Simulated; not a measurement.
Cell and atoms are relaxed with the symmetry kept. Start:

```
Hf S
1.0
     5.13401    0.00000    0.00000
     0.00000    3.59888    0.00000
    -1.20588    0.00000    9.08945
Hf S
2 6
Direct
  0.28558 0.75000 0.65136
  0.71442 0.25000 0.34864
  0.87573 0.75000 0.17818
  0.12427 0.25000 0.82182
  0.23770 0.25000 0.44810
  0.76230 0.75000 0.55190
  0.52716 0.25000 0.82195
  0.47284 0.75000 0.17805
```

Method: DFT PBE+D3(BJ), scalar-relativistic, plane waves, PAW.

Cutoff 420 eV; k points 6×8×4 on the computed 8-atom cell (Γ-centred); Gaussian smearing, width 0.02 eV; no spin polarisation.

What does it relax to?

The volume decreases by 1.02 Å³/atom to 19.98 Å³/atom, and the energy falls by 7.3 meV/atom. Final structure:
```cif
data_structure
_symmetry_space_group_name_H-M 'P 1'
_symmetry_Int_Tables_number 1
_cell_length_a 5.0548
_cell_length_b 3.5801
_cell_length_c 8.8992
_cell_angle_alpha 90.000
_cell_angle_beta 97.105
_cell_angle_gamma 90.000
_cell_volume 159.81
loop_
_atom_site_label
_atom_site_type_symbol
_atom_site_fract_x
_atom_site_fract_y
_atom_site_fract_z
_atom_site_occupancy
Hf1 Hf 0.28384 0.75000 0.65642 1
Hf2 Hf 0.71616 0.25000 0.34358 1
S1 S 0.88155 0.75000 0.16600 1
S2 S 0.11845 0.25000 0.83400 1
S3 S 0.23788 0.25000 0.44535 1
S4 S 0.76212 0.75000 0.55465 1
S5 S 0.53216 0.25000 0.82989 1
S6 S 0.46784 0.75000 0.17011 1
```

Spin–orbit coupling is left out, which can shift energies with elements as heavy as these.

A run of the PBE+D3(BJ) cell relaxation behind this (8 atoms in its input) took 2.4 min (wall time) on 2 threads of Intel Xeon Platinum 8375C (Ice Lake). The command was `dft run input.yaml --threads 2 --pin off --max-ram 4096MiB --backend cpu --events-out ev --progress --plain --runs-dir out`. The host was shared with other jobs. The program was a development build.
